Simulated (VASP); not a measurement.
# HfO2 (Fm-3m) in VASP: further runs

Runs on HfO2. Level: LDA. Tasks: single point, relaxation of cell and atoms.

All numbers are computed with VASP 6.6.1; they aren't measurements. Logs are shortened: lines on timing, memory, paths and dates and some standing lists are left out, and cuts for length are marked.

### 1 The structure

It takes space group Fm-3m (No. 225, cubic). Conventional cell: a = 5.098 Å, b = 5.098 Å, c = 5.098 Å, α = 90.00°, β = 90.00°, γ = 90.00°. Hf (site symmetry m-3m) is surrounded by 8 O at 2.21 Å. O (site symmetry -43m) has 4 Hf at 2.21 Å as nearest neighbours.

Measurements of this composition are mostly on another form, of space group No. 14.

### 2 Single point, LDA (relaxed again under DFT LDA, scalar-relativistic, plane waves, PAW)

File INCAR:

```
ALGO = Normal
EDIFF = 1E-6
ENCUT = 520
ISIF = 2
ISMEAR = 0
LASPH = T
LCHARG = F
LREAL = F
LWAVE = F
NBANDS = 18
NELM = 80
PREC = Accurate
SIGMA = 0.02
```

File KPOINTS:

```
k-points
0
Gamma
  8 8 8
```

File POSCAR:

```
HfO2
1.0
    0.0000000000      2.5005318677      2.5005318677
    2.5005318677      0.0000000000      2.5005318677
    2.5005318677      2.5005318677      0.0000000000
Hf O
1 2
Direct
    0.0000000000      0.0000000000      0.0000000000
    0.2500000000      0.2500000000      0.2500000000
    0.7500000000      0.7500000000      0.7500000000
```

Potentials or basis: VASP PAW LDA potentials, release 64 (Hf_pv, O).

On the command line:

```sh
$ cat potpaw_LDA.64/Hf_pv/POTCAR potpaw_LDA.64/O/POTCAR > POTCAR
$ mpirun -np 1 vasp_std > vasp.out
```

OUTCAR:

```text
EDIFF = 1E-6
   ENCUT = 520
   ISIF = 2
   ISMEAR = 0
   LASPH = T
   LREAL = F
   NELM = 80
   PREC = Accurate

 ion  position               nearest neighbor table
   1  0.000  0.000  0.000-   2 2.17   3 2.17   3 2.17   3 2.17   3 2.17   2 2.17   2 2.17   2 2.17

   2  0.250  0.250  0.250-   1 2.17   1 2.17   1 2.17   1 2.17
   3  0.750  0.750  0.750-   1 2.17   1 2.17   1 2.17   1 2.17

  LATTYP: Found a face centered cubic cell.
 ALAT       =     5.0010637354

  Lattice vectors:

 A1 = (   0.0000000000,   2.5005318677,   2.5005318677)
 A2 = (   2.5005318677,   0.0000000000,   2.5005318677)
 A3 = (   2.5005318677,   2.5005318677,   0.0000000000)

Analysis of symmetry for initial positions (statically):
=====================================================================
 Subroutine PRICEL returns:
 Original cell was already a primitive cell.

 Routine SETGRP: Setting up the symmetry group for a
 face centered cubic supercell.

 Subroutine GETGRP returns: Found 48 space group operations
 (whereof 48 operations were pure point group operations)
 out of a pool of 48 trial point group operations.

The static configuration has the point symmetry O_h .

Analysis of symmetry for dynamics (positions and initial velocities):
=====================================================================
 Subroutine PRICEL returns:
 Original cell was already a primitive cell.

 Routine SETGRP: Setting up the symmetry group for a
 face centered cubic supercell.

 Subroutine GETGRP returns: Found 48 space group operations
 (whereof 48 operations were pure point group operations)
 out of a pool of 48 trial point group operations.

The dynamic configuration has the point symmetry O_h .

 Subroutine INISYM returns: Found 48 space group operations
 (whereof 48 operations are pure point group operations),
 and found     1 'primitive' translations

----------------------------------------------------------------------------------------

                                     Primitive cell

  volume of cell :      31.2699

  direct lattice vectors                    reciprocal lattice vectors
     0.000000000  2.500531868  2.500531868    -0.199957460  0.199957460  0.199957460
     2.500531868  0.000000000  2.500531868     0.199957460 -0.199957460  0.199957460
     2.500531868  2.500531868  0.000000000     0.199957460  0.199957460 -0.199957460

  length of vectors
     3.536286080  3.536286080  3.536286080     0.346336479  0.346336479  0.346336479

  position of ions in fractional coordinates (direct lattice)
     0.000000000  0.000000000  0.000000000
     0.250000000  0.250000000  0.250000000
     0.750000000  0.750000000  0.750000000

  ion indices of the primitive-cell ions
   primitive index   ion index
                 1           1
                 2           2
                 3           3

----------------------------------------------------------------------------------------

 KPOINTS: k-points

Automatic generation of k-mesh.
 Grid dimensions read from file:
 generate k-points for:    8    8    8

 Generating k-lattice:

  Cartesian coordinates                     Fractional coordinates (reciprocal lattice)
    -0.024994682  0.024994682  0.024994682     0.125000000  0.000000000  0.000000000
     0.024994682 -0.024994682  0.024994682     0.000000000  0.125000000  0.000000000
     0.024994682  0.024994682 -0.024994682     0.000000000  0.000000000  0.125000000

  Length of vectors
     0.043292060  0.043292060  0.043292060

  Shift w.r.t. Gamma in fractional coordinates (k-lattice)
     0.000000000  0.000000000  0.000000000

 Subroutine IBZKPT returns following result:
 ===========================================

 Found     29 irreducible k-points:

 Following reciprocal coordinates:
            Coordinates               Weight
  0.000000  0.000000  0.000000      1.000000
  0.125000  0.000000  0.000000      8.000000
  0.250000  0.000000  0.000000      8.000000
  0.375000  0.000000  0.000000      8.000000
  0.500000  0.000000  0.000000      4.000000
  0.125000  0.125000  0.000000      6.000000
[... 16 lines left out ...]
  0.500000  0.250000  0.125000     48.000000
 -0.375000  0.250000  0.125000     24.000000
 [... further k-points ...]
   k-points           NKPTS =     29   k-points in BZ     NKDIM =     29   number of bands    NBANDS=     18
   number of dos      NEDOS =    301   number of ions     NIONS =      3
   total plane-waves  NPLWV =  21952
   dimension x,y,z NGX =    28 NGY =   28 NGZ =   28
   dimension x,y,z NGXF=    56 NGYF=   56 NGZF=   56
   ions per type =               1   2
   NGX,Y,Z   is equivalent  to a cutoff of  13.16, 13.16, 13.16 a.u.
   NGXF,Y,Z  is equivalent  to a cutoff of  26.33, 26.33, 26.33 a.u.
 SYSTEM =  unknown system
   PREC   = accura    normal or accurate (medium, high low for compatibility)
   ISTART =      0    job   : 0-new  1-cont  2-samecut
   ICHARG =      2    charge: 1-file 2-atom 10-const
   ISPIN  =      1    spin polarized calculation?
   LNONCOLLINEAR =      F non collinear calculations
   LSORBIT =      F    spin-orbit coupling
   LASPH  =      T    aspherical Exc in radial PAW
   ENCUT  =  520.0 eV  38.22 Ry    6.18 a.u.   6.58  6.58  6.58*2*pi/ulx,y,z
   NELM   =     80;   NELMIN=  2; NELMDL= -5     # of ELM steps
   EDIFF  = 0.1E-05   stopping-criterion for ELM
   LREAL  =      F    real-space projection
[... 7 lines left out ...]
   TEBEG  =    0.0;   TEEND  =   0.0 temperature during run
   PSTRESS=    0.0 pullay stress
   NELECT =      22.0000    total number of electrons
   NUPDOWN=      -1.0000    fix difference up-down
   EMIN   =  10.00;   EMAX   =-10.00  energy-range for DOS
   EFERMI =   0.00;   METHOD = LEGACY
   ISMEAR =     0;   SIGMA  =   0.02  broadening in eV -4-tet -1-fermi 0-gaus
   EFERMI_NEDOS =   21; number of points for ismear=-14 and -15
   IALGO  =     38    algorithm
   IMIX   =      4    mixing-type and parameters
     AMIX     =   0.40;   BMIX     =  1.00
     AMIX_MAG =   1.60;   BMIX_MAG =  1.00
  volume/ion in A,a.u.               =      10.42        70.34
  Fermi-wavevector in a.u.,A,eV,Ry     =   1.456040  2.751517 28.845069  2.120053
  Thomas-Fermi vector in A             =   2.573005
   LORBIT       =      0    0 simple, 1 ext, 2 COOP (PROOUT), +10 PAW based schemes
   GGA     = CA    functional components
   LHFCALC =     F    Hartree Fock is set to
   AEXX    =    0.0000 exact exchange contribution
   IVDW    =     0    specifies the selected vdW correction
   LEPSILON=     F    determine dielectric tensor
   LRPA    =     F    only Hartree local field effects (RPA)
 non-spin polarized calculation
 Gauss-broadening in eV      SIGMA  =   0.02
  energy-cutoff  :      520.00
  volume of cell :       31.27
 maximum number of plane-waves:       869
 NGX is ok and might be reduce to    28
   NGX = 13   NGY = 13   NGZ = 13

 number of electron      22.0000000 magnetization

 Free energy of the ion-electron system (eV)
  ---------------------------------------------------
  ext. energy  EPLUGINS =         0.00000000
  ---------------------------------------------------
  free energy    TOTEN  =       -33.06782613 eV

  energy without entropy =      -33.06782613  energy(sigma->0) =      -33.06782613

 E-fermi :   4.6037     XC(G=0): -12.5286

 val. band max:        4.4199524032   @ k =   0.5000   0.5000   0.0000
 cond. band min:       8.1216849953   @ k =   0.5000   0.5000   0.0000
 fundamental gap:      3.7017325921
 Fermi energy:         4.6036683509

 k-point     1 :       0.0000    0.0000    0.0000
  band No.  band energies     occupation
      1     -24.8926      2.00000
      2     -24.8926      2.00000
      3     -24.8926      2.00000
      4     -14.3174      2.00000
      5     -10.9420      2.00000
      6      -1.2465      2.00000
[... 10 lines left out ...]
     17      15.3113      0.00000
     18      17.2628      0.00000

 k-point     2 :       0.1250    0.0000    0.0000
  band No.  band energies     occupation
      1     -24.9783      2.00000
      2     -24.9018      2.00000
      3     -24.9018      2.00000
      4     -14.0784      2.00000
      5     -11.1409      2.00000
      6      -1.0864      2.00000
[... 10 lines left out ...]
     17      15.0129      0.00000
     18      17.2580      0.00000

 k-point     3 :       0.2500    0.0000    0.0000
  band No.  band energies     occupation
      1     -25.1752      2.00000
      2     -24.9239      2.00000
      3     -24.9239      2.00000
      4     -13.5220      2.00000
      5     -11.5237      2.00000
      6      -0.6946      2.00000
[... 10 lines left out ...]
     17      14.4917      0.00000
     18      17.1766      0.00000

 k-point     4 :       0.3750    0.0000    0.0000
  band No.  band energies     occupation
      1     -25.3599      2.00000
      2     -24.9458      2.00000
      3     -24.9458      2.00000
      4     -13.0784      2.00000
      5     -11.6946      2.00000
      6      -0.3158      2.00000
[... 10 lines left out ...]
     17      14.2183      0.00000
     18      16.9171      0.00000

 k-point     5 :       0.5000    0.0000    0.0000
  band No.  band energies     occupation
      1     -25.4332      2.00000
      2     -24.9548      2.00000
      3     -24.9548      2.00000
      4     -12.9803      2.00000
      5     -11.6505      2.00000
      6      -0.1745      2.00000
[... 10 lines left out ...]
     17      14.1783      0.00000
     18      17.1656      0.00000

 k-point     6 :       0.1250    0.1250    0.0000
  band No.  band energies     occupation
      1     -24.9854      2.00000
      2     -24.9155      2.00000
      3     -24.9155      2.00000
      4     -13.9938      2.00000
      5     -11.2086      2.00000
      6      -1.0579      2.00000
[... 10 lines left out ...]
     17      14.9680      0.00000
     18      17.2543      0.00000

 k-point     7 :       0.2500    0.1250    0.0000
  band No.  band energies     occupation
      1     -25.1309      2.00000
      2     -24.9407      2.00000
      3     -24.9394      2.00000
      4     -13.5223      2.00000
      5     -11.5376      2.00000
      6      -0.7559      2.00000
[... 10 lines left out ...]
     17      14.5948      0.00000
     18      17.2418      0.00000

 k-point     8 :       0.3750    0.1250    0.0000
  band No.  band energies     occupation
      1     -25.3034      2.00000
      2     -24.9766      2.00000
      3     -24.9626      2.00000
      4     -13.0020      2.00000
      5     -11.7880      2.00000
      6      -0.4303      2.00000
[... 10 lines left out ...]
     17      14.7587      0.00000
     18      17.1567      0.00000
[... 229 lines left out ...]
     17      16.7225      0.00000
     18      17.2590      0.00000

 k-point    20 :      -0.3750    0.3750    0.0000
  band No.  band energies     occupation
      1     -25.3506      2.00000
      2     -25.1808      2.00000
      3     -25.0172      2.00000
      4     -12.3104      2.00000
      5     -11.9431      2.00000
      6      -1.7130      2.00000
[... 10 lines left out ...]
     17      17.1244      0.00000
     18      17.2486      0.00000

 k-point    21 :       0.5000    0.5000    0.0000
  band No.  band energies     occupation
      1     -25.4622      2.00000
      2     -25.0471      2.00000
      3     -25.0471      2.00000
      4     -12.4122      2.00000
      5     -11.8148      2.00000
      6      -2.4278      2.00000
[... 10 lines left out ...]
     17      17.2469      0.00000
     18      18.0118      0.00000

 k-point    22 :       0.3750    0.2500    0.1250
  band No.  band energies     occupation
      1     -25.2342      2.00000
      2     -25.0139      2.00000
      3     -24.9522      2.00000
      4     -13.0323      2.00000
      5     -11.8183      2.00000
      6      -0.6722      2.00000
[... 10 lines left out ...]
     17      14.5687      0.00000
     18      17.2413      0.00000

 k-point    23 :       0.5000    0.2500    0.1250
  band No.  band energies     occupation
      1     -25.3244      2.00000
      2     -25.0832      2.00000
      3     -24.9772      2.00000
      4     -12.6178      2.00000
      5     -11.9528      2.00000
      6      -0.6853      2.00000
[... 10 lines left out ...]
     17      15.3562      0.00000
     18      17.2306      0.00000

 k-point    24 :      -0.3750    0.2500    0.1250
  band No.  band energies     occupation
      1     -25.3596      2.00000
      2     -25.1108      2.00000
      3     -24.9897      2.00000
      4     -12.5503      2.00000
      5     -11.8822      2.00000
      6      -0.6888      2.00000
[... 10 lines left out ...]
     17      15.4433      0.00000
     18      17.2271      0.00000

 [... further k-points ...]

------------------------ aborting loop because EDIFF is reached ----------------------------------------

  FORCE on cell =-STRESS in cart. coord.  units (eV):
  Direction    XX          YY          ZZ          XY          YZ          ZX
  --------------------------------------------------------------------------------------
  -------------------------------------------------------------------------------------
  Total       -0.6295510     -0.6295510     -0.6295510      0.0000000     -0.0000000     -0.0000000
  in kB      -32.2562850    -32.2562850    -32.2562850      0.0000000     -0.0000000     -0.0000000
  external PRESSURE =     -32.2562850 kB  Pullay stress =       0.0000000 kB

 VOLUME and BASIS-vectors are now :
 -----------------------------------------------------------------------------
  energy-cutoff  :      520.00
  volume of cell :       31.27
      direct lattice vectors                 reciprocal lattice vectors
     0.000000000  2.500531868  2.500531868    -0.199957460  0.199957460  0.199957460
     2.500531868  0.000000000  2.500531868     0.199957460 -0.199957460  0.199957460
     2.500531868  2.500531868  0.000000000     0.199957460  0.199957460 -0.199957460

 POSITION                                       TOTAL-FORCE (eV/Angst)
 -----------------------------------------------------------------------------------
      0.00000      0.00000      0.00000         0.000000      0.000000      0.000000
      1.25027      1.25027      1.25027        -0.000000     -0.000000     -0.000000
      3.75080      3.75080      3.75080         0.000000      0.000000      0.000000
 -----------------------------------------------------------------------------------
    total drift:                                0.000000      0.000000      0.000000

  FREE ENERGIE OF THE ION-ELECTRON SYSTEM (eV)
  ---------------------------------------------------
  free  energy   TOTEN  =       -33.0678261338 eV

  energy  without entropy=      -33.0678261338  energy(sigma->0) =      -33.06782613
```

Wall time 29 s (1 thread of Intel Xeon Platinum 8375C at 2.90GHz (Ice Lake), shared host); peak memory 0.15 GiB.

Results:

```yaml
Free_energy: -33.0678 eV
Pressure: -3.2 GPa
Band_gap_on_the_k_mesh: 3.70 eV, direct
```

Levels at points of the mesh, in eV from the valence-band top:
| k point | band 8 | band 9 | band 10 | band 11 | band 12 | band 13 | band 14 | band 15 |
| --- | --- | --- | --- | --- | --- | --- | --- | --- |
| (0.00, 0.00, 0.00) | -5.67 | -0.63 | -0.63 | -0.63 | 3.78 | 3.78 | 6.02 | 10.89 |
| (0.50, 0.00, 0.00) | -3.13 | -2.85 | -1.89 | -1.89 | 4.57 | 4.57 | 7.33 | 8.93 |
| (0.50, 0.50, 0.00) | -3.57 | -1.62 | -1.62 | 0.00 | 3.70 | 5.54 | 6.98 | 8.45 |

Caveat: spin-orbit coupling is left out, which moves the levels of the heavy elements. A k mesh can miss the band edges.

### 3 Relaxation of cell and atoms, LDA

File INCAR:

```
PREC = Accurate ; ENCUT = 600
EDIFF = 1E-6 ; ISMEAR = 0
SIGMA = 0.02 ; LREAL = False
LASPH = True ; NELM = 60
ALGO = Normal ; ISIF = 3
LWAVE = False ; LCHARG = False
IBRION = 2 ; NSW = 70
EDIFFG = -0.005
```

File KPOINTS:

```
regular mesh
0
Gamma
  8 8 8
```

File POSCAR:

```
HfO2
1.0
    0.0000000000      2.5488057611      2.5488057611
    2.5488057611      0.0000000000      2.5488057611
    2.5488057611      2.5488057611      0.0000000000
Hf O
1 2
Direct
    0.0000000000      0.0000000000      0.0000000000
    0.2500000000      0.2500000000      0.2500000000
    0.7500000000      0.7500000000      0.7500000000
```

Potentials or basis: VASP PAW LDA potentials, release 64 (Hf_pv, O).

On the command line:

```sh
$ cat potpaw_LDA.64/Hf_pv/POTCAR potpaw_LDA.64/O/POTCAR > POTCAR
$ mpirun -np 1 vasp_std > vasp.out
```

Wall time 2 min (1 thread of Intel Xeon Platinum 8375C at 2.90GHz (Ice Lake), shared host); peak memory 0.16 GiB.

The run converged. Its results:

* Free energy: -33.0844 eV
* Relaxed volume: 10.29 Å³/atom
* Relaxed cell: a = 3.521 Å, b = 3.521 Å, c = 3.521 Å, α = 60.00°, β = 60.00°, γ = 60.00°
* Space group after relaxing (to 0.05 Å): Fm-3m (No. 225)
* Energy gained by relaxing: 43.3 meV/atom
* Ionic steps: 7
* Pressure after relaxing: 0.0 GPa
* Band gap on the k mesh: 3.74 eV, direct

The path:
```
step  energy change (eV)  largest force (eV/Å)  pressure (GPa)  volume (Å³)
   1              0.0000                0.0000          -17.45        33.12
   2              0.2321                0.0000           39.99        27.68
   3             -0.1297                0.0000           -0.61        30.94
   4             -0.1299                0.0000           -0.11        30.89
   5             -0.1298                0.0000            0.30        30.84
   6             -0.1298                0.0000           -0.39        30.92
   7             -0.1299                0.0000           -0.01        30.88
```

Final structure:
```cif
data_structure
_symmetry_space_group_name_H-M 'P 1'
_symmetry_Int_Tables_number 1
_cell_length_a 3.5213
_cell_length_b 3.5213
_cell_length_c 3.5213
_cell_angle_alpha 60.000
_cell_angle_beta 60.000
_cell_angle_gamma 60.000
_cell_volume 30.88
loop_
_atom_site_label
_atom_site_type_symbol
_atom_site_fract_x
_atom_site_fract_y
_atom_site_fract_z
_atom_site_occupancy
Hf1 Hf 0.00000 0.00000 0.00000 1
O1 O 0.25000 0.25000 0.25000 1
O2 O 0.75000 0.75000 0.75000 1
```

Levels at points of the mesh, in eV from the valence-band top:
```tsv
k point	band 9	band 10	band 11	band 12	band 13	band 14
(0.00, 0.00, 0.00)	-0.64	-0.64	-0.64	3.81	3.81	6.12
(0.50, 0.00, 0.00)	-2.88	-1.90	-1.90	4.62	4.62	7.46
(0.50, 0.50, 0.00)	-1.65	-1.65	0.00	3.74	5.61	7.10
```

Caveat: spin-orbit coupling is left out, which moves the levels of the heavy elements. Zero-point motion and thermal expansion aren't in these numbers.
